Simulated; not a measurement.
A plane-wave DFT run (scalar-relativistic PAW potentials unless the input names others): input and command.

```yaml
crystal:
  lattice:
    - [0.0, 3.2332740499, 3.2332740499]
    - [3.2332740499, 0.0, 3.2332740499]
    - [3.2332740499, 3.2332740499, 0.0]
  atoms:
    - { symbol: Bi, position: [0.0, 0.0, 0.0] }
    - { symbol: Te, position: [0.5, 0.5, 0.5] }
basis:
  ecutwfc: 500
kpoints:
  mp_grid: { grid: [10, 10, 10] }
hamiltonian:
  xc: r2scan
scf:
  occupations: { method: fermi_dirac, width: 0.3 }
  n_extra_bands: 0
  max_iter: 50
output:
  forces: true
  eigenvalues: true
  stress: true
```

```bash
dft run input.yaml --threads 1 --pin off --max-ram 2560MiB --backend cpu --events-out ev --progress --plain --runs-dir out
```

What is wrong with this input?

The program refuses it, because of too few bands (scf.n_extra_bands: not typed → 0). Also changed, but not at fault: scf.occupations: {"method": "gaussian", "width": 0.15} → {"method": "fermi_dirac", "width": 0.3}. With the sound run's settings it is accepted.

Abridged log:
```
Error: inconsistent input (scf.n_extra_bands, scf.occupations.method): n_bands = 16 leaves no empty band above the 16 bands per channel that the deck's 31 electrons occupy, and the occupations search for the Fermi level (a smearing at a finite width, or tetrahedra): a level found among occupied bands alone can fill a metal as an insulator; raise scf.n_extra_bands until at least 17 bands are solved (omitted, it auto-derives to 22) (see scf.n_extra_bands in the input reference)
```